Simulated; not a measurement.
# Bi: the effect of target pressure

Bi:

```xyz
2
Lattice="3.2384 0.0000 0.0000 0.0000 3.2216 0.0000 -0.0805 0.0000 6.4439" Properties=species:S:1:pos:R:3 pbc="T T T"
Bi    1.7022    0.0000    4.8302
Bi    1.4558    0.0000    1.6137
```

This isn't the form of Bi at room conditions, which is rhombohedral.

Alike in all runs:

- Program: an electronic-structure code
- Task: relaxation of cell and atoms
- Functional: PBEsol
- Potentials or basis: built-in PAW
- Cutoff: 420 eV (not typed: the program's choice for these potentials)
- k mesh: 8 × 8 × 4
- Occupations: fermi-dirac, width 0.05 eV
- Spin: no spin polarisation

Each run relaxes the cell or the atoms first.

```tsv
target pressure	relaxed volume (Å³/atom)
0 GPa	33.23
2 GPa	31.28
5 GPa	29.85
10 GPa	28.03
20 GPa	?
30 GPa	24.19
```

Problem. What does the run with target pressure 20 GPa give?

Solution. Relaxed volume 25.77 Å³/atom.

Worked out: A parabola through the other rows of the relaxed volume, of slope -0.179 Å³/atom per GPa there, gives 24.91 Å³/atom, against the run's 25.77.

Caveats: the plane-wave basis is chosen anew once the cell has moved, so the energies of steps on either side of that aren't comparable; the PAW data sets come from PBE, with cores solved anew for the run's functional, which leaves a small shift of forces and pressure; the volume moved by over 15 % (some runs).

Timing: 6 timed runs behind this (PBEsol cell relaxation; inputs of 2 atoms) needed 34 to 95 s of wall time each (median 53 s), on 2 threads of Arm Neoverse V1. Launch command: `dft run input.yaml --threads 2 --pin off --max-ram 5632MiB --backend cpu --events-out ev --progress --plain --runs-dir out`. The hosts were shared with other jobs. The program was a development build.
